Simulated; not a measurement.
# InF₃: levels and charges under dearer methods

A database entry relaxed whole under r2SCAN at zero pressure (R-3c, No. 167):

```xyz
8
Lattice="1.6128 -5.0461 0.0000 0.0000 2.7808 -4.5091 4.0188 4.0653 -0.6049" Properties=species:S:1:pos:R:3 pbc="T T T"
F     4.4382    0.6792   -3.8355
F     3.4173    2.8523   -2.1803
F     4.0094    0.2607   -0.9815
F     1.1935    1.1208   -1.2785
F     2.2143   -1.0523   -2.9336
F     1.6223    1.5393   -4.1324
In    0.0000    0.0000    0.0000
In    2.8158    0.9000   -2.5570
```

Single points on this cell with plane-wave PAW DFT (r2SCAN 500 eV, hybrids 420 eV; fermi-dirac occupations of width 0.020 eV; no moments): r2SCAN on a 6×6×6 Γ-centred mesh; r2SCAN with spin-orbit coupling on a 4×4×4 Γ-centred mesh; HSE06 on a 4×4×4 Γ-centred mesh; PBE0 on a 4×4×4 Γ-centred mesh.

Problem. What does each level give for gap and charges?

Solution. The runs give:

```
                          level  gap (eV), or kind  pressure (GPa)  Bader charge of F (e)  Bader charge of In (e)
                         r2SCAN               5.13             0.0                  -0.75                   +2.25
r2SCAN with spin-orbit coupling               5.13             0.0                  -0.75                   +2.24
                          HSE06               6.45             0.6                  -0.75                   +2.26
                           PBE0               7.21             0.5                  -0.75                   +2.26
```

Under r2SCAN the gap is 5.13 eV, over mesh and band path. HSE06 moves it by +1.32 eV and PBE0 by +2.08 eV; PBE0 keeps its exact exchange at long range, which widens the gap over HSE06's by 0.76 eV on their common mesh. Spin-orbit coupling moves the r2SCAN gap by +0.00 eV.

Caveats: the relaxation kept the start's symmetry; HSE06 is read on its mesh and at the zone's corners, PBE0 on its mesh alone; hybrid pressures are good to a few tenths of a GPa; pressure is positive in compression.

Timing: 5 timed runs behind this (inputs of 8 atoms) took 87 s to 5.9 min of wall time each (median 4.7 min), on 2 threads of Arm Neoverse N1. Launch command: `dft run input.yaml --threads 2 --pin off --max-ram 5632MiB --backend cpu --events-out ev --progress --plain --runs-dir out`. The hosts were shared, so the times are rough. The program was a development build.
